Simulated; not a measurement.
# NiSb: settings compared

Launch command:

```bash
dft run input.yaml --threads 1 --pin off --max-ram 2560MiB --backend cpu --events-out ev --progress --plain --runs-dir out
```

input.yaml:

```yaml
crystal:
  lattice:
    - [3.959853, 0.0, 0.0]
    - [-1.979926, 3.429337, 0.0]
    - [0.0, 0.0, 5.166073]
  atoms:
    - { symbol: Ni, position: [0.0, 0.0, 0.0] }
    - { symbol: Ni, position: [0.0, 0.0, 0.5] }
    - { symbol: Sb, position: [0.3333, 0.6667, 0.25] }
    - { symbol: Sb, position: [0.6666, 0.3333, 0.75] }
  symmetry: { tolerance: 0.0003 }
kpoints:
  mp_grid: { grid: [5, 5, 4], shift: [0, 0, 0] }
magnetization:
  spin_polarized: false
scf:
  occupations: { method: fermi_dirac }
hamiltonian:
  pseudopotentials: { kind: paw }
  xc: pbe
basis:
  ecutwfc: 420
output:
  forces: true
  stress: true
  eigenvalues: true
relax:
  max_steps: 40
  cell: {}
```

Origin of the cell: a database entry, scaled a little.

The smearing width isn't typed, so it takes its default of 0.1 eV.

Output of this run (shortened):

```
SCF iter   1: F=—  HF=-24649.466073 eV  Δρ=4.23e-3  dr2=5.70e-3  defer=1
SCF iter   2: F=—  HF=-24649.465654 eV  Δρ=1.49e-3  dr2=5.93e-4  defer=1
SCF iter   3: F=—  HF=-24649.465743 eV  Δρ=5.16e-4  dr2=1.45e-4  defer=1
SCF iter   4: F=—  HF=-24649.465762 eV  Δρ=1.03e-4  dr2=9.54e-6  defer=1
SCF iter   5: F=—  HF=-24649.465745 eV  Δρ=3.42e-5  dr2=6.11e-7  defer=1
SCF iter   6: F=-24649.465745 eV  HF=-24649.465745 eV  Δρ=8.85e-6  dr2=5.85e-8
relax step   1: F+E_penalty+E_count = -24649.465745 eV  Δ(F+E_penalty+E_count) = +0.000e0 eV  max|allowed force component| = 9.252e-18 eV/Å  Δτ_max = 0.0000 Å  P = +1.123 GPa  Ω = 70.154 Å³ […]
relax step   2: F+E_penalty+E_count = -24649.467910 eV  Δ(F+E_penalty+E_count) = -2.165e-3 eV  max|allowed force component| = 8.674e-18 eV/Å  Δτ_max = 0.0000 Å  P = -0.251 GPa  Ω = 71.019 Å³ […]
relax step   3: F+E_penalty+E_count = -24649.468098 eV  Δ(F+E_penalty+E_count) = -1.878e-4 eV  max|allowed force component| = 9.107e-18 eV/Å  Δτ_max = 0.0000 Å  P = -0.008 GPa  Ω = 70.861 Å³ […]
relax step   4: F+E_penalty+E_count = -24649.468324 eV  Δ(F+E_penalty+E_count) = -2.263e-4 eV  max|allowed force component| = 6.794e-18 eV/Å  Δτ_max = 0.0000 Å  P = -0.011 GPa  Ω = 70.861 Å³  stress off target by 2.02e-2 GPa […]
SCF 4 converged in 6 iterations: F = -24649.468324 eV  dr2 = 2.06e-11
basis re-selected at this cell: Δ(F+E_penalty+E_count) = -2.263e-4 eV, ΔP = -0.003 GPa vs the last step (what re-selecting the basis moved, of the pressure what is left beyond the Pulay corre […]
SCF converged after 6 iterations
Free energy (F): -24649.468324 eV
Harris-Foulkes:  -24649.468324 eV  (|F-HF|=3.64e-12)
Internal energy: -24649.381915 eV  (E = F + TS)
E sigma→0 (E₀):  -24649.425120 eV
Entropy (-TS):   -0.086408 eV (-21.602 meV/atom)
Fermi energy:    14.617909 eV
--- Per-component energies (eV) ---
  E_band       = -901.432567
  E_kinetic    = 985.569939
  E_local      = -11233.345446  (includes V_loc(G=0)·N_el)
  E_nonlocal   = 2007.537206
  E_hartree    = 4906.975423
  E_xc         = -447.335679
  E_vxc        = -412.615332  (∫ρ·V_xc dr)
  E_paw        = -12422.895109  (= ΣΔE_a)
  E_vpaw       = -2062.530398  (= ΣTr[D̂ρ^β])
  E_aug_tail   = 0.001061  (compensation charges beyond the density's cutoff)
  E_ewald      = -8445.889312
  E_smearing   = -0.086408  (= −TS)
  Σ components = -24649.468324   (vs F -24649.468324, Δ=0.00e0)
--- Forces (eV/Å), atoms counted from 1 ---
  atom   1  Ni    -0.000000     0.000000    -0.000000
  atom   2  Ni     0.000000    -0.000000     0.000000
  atom   3  Sb     0.000000    -0.000000    -0.000000
  atom   4  Sb    -0.000000     0.000000     0.000000
  max |Σ_I F_I| component: 2.31e-18 eV/Å
--- Stress (GPa, compression-positive) ---
       -0.006346      -0.000000       0.000000
       -0.000000      -0.006346      -0.000000
        0.000000      -0.000000      -0.020222
  P = ⅓ Tr σ = -0.0110 GPa (-0.110 kbar)
--- Relaxed structure (3 steps of the walk, 3 accepted, 1 SCFs on fresh bases) ---
  F+E_penalty+E_count = -24649.468324 eV   max|allowed force component| = 6.794e-18 eV/Å   (the final SCF, on the basis selected at the relaxed cell)
  cell:  # Å, volume = 70.8613 Å³
    - [3.977508, -2.899e-7, 0.0]
    - [-1.988754, 3.444623, 0.0]
    - [0.0, 0.0, 5.171973]
  atoms:
    - { symbol: Ni, position: [4.279e-17, 0.0, 0.0] }
    - { symbol: Ni, position: [4.279e-17, 0.0, 0.500000] }
    - { symbol: Sb, position: [0.333333, 0.666667, 0.250000] }
    - { symbol: Sb, position: [0.666667, 0.333333, 0.750000] }
```

The same input was run again with these changes:

1. `basis.ecutrho_ratio` default → 6; `hamiltonian.hubbard` default → { sites: [{ species: Ni, l: d, u_eff: 5.0 }], double_counting: amf }
2. `magnetization` { spin_polarized: false } → { spin_polarized: true } (starts: small); `hamiltonian.hubbard` default → { sites: [{ species: Ni, l: d, u_eff: 8.0 }], double_counting: fll }; typed moments: Ni1 0.2, Ni2 0.2, Sb3 0.2, Sb4 0.2
3. `scf.algorithm` default → density_mixing; `scf.occupations.method` fermi_dirac → tetrahedron_uncorrected; `hamiltonian.hubbard` default → { sites: [{ species: Ni, l: d, u_eff: 1.0 }], double_counting: amf }
4. `crystal.lattice` scaled; `scf.max_iter` default → 100

```
 run        end  SCF iterations  volume (Å³/atom)  max force component (eV/Å)  moment (μB)  ΔE(σ→0) (meV/atom)
base  converged              24             17.72                       0.000            –                   0
   1  converged              32             17.82                       0.000            –                   –
   2  converged              73             17.57                       0.000         0.00                   –
   3  converged              31             17.77                       0.000            –                   –
   4  converged             161             17.71                       0.000            –                   –
```

Energies are compared only where functional, datasets, charge and starting cell are the same.

Caveats of the base run: no spin polarisation, so a magnetic state may lie lower; no spin-orbit coupling, though heavy elements are present; the k mesh is coarse if the cell is a metal; the relaxation held the start's symmetry, so the end may be a saddle point.

Run 2: a starting moment was lost; no moments, though an odd count or open d shells may carry them; the end state was compared with a single point and may differ.
Run 3: forces and stress under tetrahedra may miss the slope of the energy.

The base run ran for 8 s of wall time on 1 CPU thread(s) of a shared host, from the program's own first density.
